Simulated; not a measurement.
# ZnCu$_{2}$: strain energy, fitted

ZnCu$_{2}$, P-3m1, a = 2.633 Å, c = 6.349 Å. The structure is a Materials Project entry; whether it is the stable form wasn't checked. The program: PBE, PAW, 420 eV, Γ-centred 18×18×8 mesh on 3 atoms, Gaussian smearing 0.10 eV; no spin polarisation. Series: biaxial strain in the a-b plane, c and atoms relaxed; x is the strain in per cent. y is the free energy over the unstrained cell, V0 = 12.707 Å³/atom.

```tsv
x (%)	y (meV/atom)
-4.5	?
-3.0	17.95
-1.5	4.27
0.0	0.00
1.5	3.68
3.0	13.45
4.5	28.01
```

**Question.** Fit y = c2 x² + c3 x³ to the other rows, turn c2 into a modulus, and predict the missing energy.

**Answer.** Least squares on the rows shown. y = 1.7491 x² − 0.081630 x³. In eV per unit strain² c2 is 17.49; M is the biaxial modulus (E = M V0 ε²): 17.49 × 160.2 / (12.707) = 221 GPa. At x = -4.5 the fit asked for gives 42.86 meV/atom. The run gave 43.19 meV/atom, so the fit is 0.33 meV/atom too low, 0.76 % of the span of the series, against an rms of 0.05 meV/atom on the fitted rows. The row lies outside the fitted range. With a term in x⁴ added, a fit to the same known rows predicts 43.12 meV/atom, so most of the miss is curvature that the known rows already hold.

Wall-clock times with 3 atoms in the input, where recorded: PBE single point, 13 s; PBE cell relaxation (6 runs), 53 to 61 s each. They ran on one thread (processor not recorded). This isn't a like-for-like benchmark. The program was a development build.
